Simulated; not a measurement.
# Mg: response to strain

Mg is deformed so: equal xx and yy strain of +2 %. What stress and forces result, by LAPW, PAW and all-electron datasets made for the crystal?

Program: an electronic-structure code. Level of theory: DFT PBE, scalar-relativistic. These are calculated values, not measurements.

### 1 The system as given

Symmetry: P6_3/mmc, No. 194, hexagonal system. Conventional cell: a = 3.209 Å, b = 3.209 Å, c = 5.210 Å, α = 90.00°, β = 90.00°, γ = 120.00°. Mg (site symmetry -6m2) is surrounded by 12 Mg at 3.20 to 3.21 Å.

Coordinates:

```
CELL_PARAMETERS angstrom
3.20927 0.00000 0.00000
-1.60464 2.77931 0.00000
0.00000 0.00000 5.21033
ATOMIC_POSITIONS crystal
Mg 0.33333 0.66667 0.25000
Mg 0.66667 0.33333 0.75000
```

Atoms are numbered in the order of the input: Mg1, Mg2.

### 2 After the deformation

Space group P6_3/mmc before, P6_3/mmc after.

### 3 Full-potential LAPW

input.yaml

```yaml
crystal:
  lattice:
    - [3.2734569632, 0.0, 0.0]
    - [-1.6367284815, 2.8348968883, 0.0]
    - [0.0, 0.0, 5.21033]
  atoms:
    - { symbol: Mg, position: [0.3333333333, 0.6666666667, 0.25] }
    - { symbol: Mg, position: [0.6666666667, 0.3333333333, 0.75] }
kpoints:
  mp_grid: { grid: [12, 12, 7] }
  band_path:
    path:
      - [0.0, 0.0, 0.0]
      - [0.5, 0.0, 0.0]
      - [0.3333333333, 0.3333333333, 0.0]
      - [0.0, 0.0, 0.0]
      - [0.0, 0.0, 0.5]
      - [0.5, 0.0, 0.5]
      - [0.3333333333, 0.3333333333, 0.5]
      - [0.0, 0.0, 0.5]
      - [0.5, 0.0, 0.5]
    npoints: 5
scf:
  occupations: { method: fermi_dirac, width: 0.08 }
hamiltonian:
  xc: pbe
  pseudopotentials: { kind: all_electron, lapw: { basis_error: 0.0005 } }
output:
  forces: true
  stress: true
  eigenvalues: true
```

Launch:

```console
$ dft run input.yaml --threads 1 --pin off --max-ram 3072MiB --backend cpu --events-out ev --progress --plain --runs-dir out
```

### 4 PAW on the default files

input.yaml

```yaml
crystal:
  lattice:
    - [3.2734569632, 0.0, 0.0]
    - [-1.6367284815, 2.8348968883, 0.0]
    - [0.0, 0.0, 5.21033]
  atoms:
    - { symbol: Mg, position: [0.3333333333, 0.6666666667, 0.25] }
    - { symbol: Mg, position: [0.6666666667, 0.3333333333, 0.75] }
kpoints:
  mp_grid: { grid: [12, 12, 7] }
scf:
  occupations: { method: fermi_dirac, width: 0.08 }
hamiltonian:
  xc: pbe
  pseudopotentials: { kind: paw }
output:
  forces: true
  stress: true
  eigenvalues: true
  efg: { contact_densities: true }
```

### 5 All-electron PAW on datasets made for the crystal

Changes to input.yaml since step 4:

```diff
@@ -14,3 +14,3 @@
   xc: pbe
-  pseudopotentials: { kind: paw }
+  pseudopotentials: { kind: all_electron, datasets: crystal }
 output:
```

(Steps that only read results are left out.)

**Question.** What will these runs give? Wanted: pressure; largest shear or deviatoric stress.

**Answer**, as computed:

| quantity | value |
| --- | --- |
| pressure | LAPW -1.71, PAW -1.69, crystal datasets -1.71 GPa |
| largest shear or deviatoric stress (LAPW) | 0.17 GPa |

In words: The largest part of the stress beyond the pressure is 0.17 GPa in size, in the zz component; the atoms are carried along and not relaxed. No run of the undeformed cell stands beside it, so the pressure holds what the given cell had before the change. PAW: stress within 0.02 GPa of LAPW. Crystal datasets: stress within 0.01 GPa of LAPW.

**Sources of the measured values.**

Magnesium, hexagonal close-packed (P6₃/mmc)

Q: What is the spacing of the hexagonal planes?
A: STEM fringes in the Mg layers of a Mg/Co multilayer give c/2 = 0.26 ± 0.01 nm, matching bulk Mg [3]. This agrees with the hexagonal close-packed structure but is too coarse to test a computed c.

Q: How stiff is it?
A: Nanoindentation of a diamond-polished polycrystal gives a Young modulus of 38 ± 2 GPa [2], below the usual 45 GPa or so.

Q: How well does it conduct?
A: At room temperature, a film on glass has a resistivity of 5.69 ± 0.06 μΩ cm, above the usual 4.4 μΩ cm or so, probably because of surface oxide or impurities [1]. Phonons and defects supply all of this, so a static, perfect crystal would show none.

Q: What do core-level spectra show?
A: XPS of an argon-sputtered film puts Mg 2p at 48.7 eV [6], a doubtful value about 1 eV below the usual one. In ball-milled Mg(B₃H₈)₂–MgH₂, a small, broad X-ray absorption peak near 1300 eV is assigned to metallic Mg at the surface [5].

Q: How does its deposition compare with sodium's?
A: In tetrahydrofuran, cyclic voltammetry places Mg deposition 0.57 V above that of Na [4], which is not a difference of standard potentials.

Sources

[1] "The highly tunable Mg-Ni-H switchable mirror system" (2005, arXiv:cond-mat/0503147)
[2] "Enhancing Magnesium Bioactivity for Biomedical Applications: Effects of Laser Texturing and Sandblasting on Surface Properties" (2024, doi:10.3390/ma17204978)
[3] "Investigation of the thermal stability of Mg/Co periodic multilayers for EUV applications" (2011, arXiv:1112.1292)
[4] "Magnesium-Sodium Hybrid Battery With High Voltage, Capacity and Cyclability" (2018, doi:10.3389/fchem.2018.00611)
[5] "Thermal Conversion of Unsolvated Mg(B3H8)2 to BH4– in the Presence of MgH2" (2021, doi:10.1021/acsaem.1c00159)
[6] "Destabilized Passivation Layer on Magnesium-Based Intermetallics as Potential Anode Active Materials for Magnesium Ion Batteries" (2019, doi:10.3389/fchem.2019.00007)

Cost: 3 timed runs behind this (inputs of 2 atoms) needed 2 to 5.6 s of wall time each, on one thread of Arm Neoverse V1. The hosts were shared with other jobs. The program was a development build.
